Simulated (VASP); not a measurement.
# Find the fault: BN, phonons at the zone centre

BN, F-43m (no. 216), 2 atoms in the cell. PBEsol, zone-centre phonons; PAW potentials N, B (PBE set).

The run ends normally, but its results are wrong: optical modes off by up to 22.8 cm⁻¹.

The input:

INCAR:
```
PREC     = Accurate       # precision mode
ENCUT    = 520            # plane-wave cutoff, eV
EDIFF    = 0.01           # SCF threshold, eV
ISMEAR   = 0              # smearing method
SIGMA    = 0.02           # smearing width, eV
LREAL    = F              # projectors in reciprocal space
LASPH    = T              # aspherical terms in the spheres
ALGO     = Normal         # electronic algorithm
NELM     = 120            # most SCF steps
LWAVE    = F              # write WAVECAR
LCHARG   = F              # write CHGCAR
GGA      = PS             # functional
IBRION   = 6              # ionic algorithm
NFREE    = 2            
POTIM    = 0.002          # step
NSW      = 1              # ionic steps
ISIF     = 2              # what is computed and relaxed
KPAR     = 2             
```

KPOINTS:
```
Automatic mesh
0
Gamma
  10 10 10
  0 0 0
```

POSCAR:
```
BN
1.0
    0.0000000000      1.8034609035      1.8034609035
    1.8034609035      0.0000000000      1.8034609035
    1.8034609035      1.8034609035      0.0000000000
N B
1 1
Direct
    0.2500000000      0.2500000000      0.2500000000
    0.0000000000      0.0000000000      0.0000000000
```

Commands:
```
cat potpaw_PBE.64/N/POTCAR potpaw_PBE.64/B/POTCAR > POTCAR
mpirun -np 2 vasp_std > vasp.out
```

## Answer

Cause: a tiny displacement with a loose SCF threshold.

Changes that mend it:
```
- EDIFF = 0.01
- POTIM = 0.002
+ EDIFF = 1e-07
+ POTIM = 0.015
```

The working inputs serve as the yardstick here. Their own meshes and cutoffs needn't be converged.

Time and hardware: 3 timed runs behind this took 3.8 s to 2.6 min of wall time each, on 2 MPI ranks of AMD EPYC 9R45 (Zen 5). For example: PBEsol relaxation, 2.6 min. The hosts were shared with other jobs, which can slow a run.
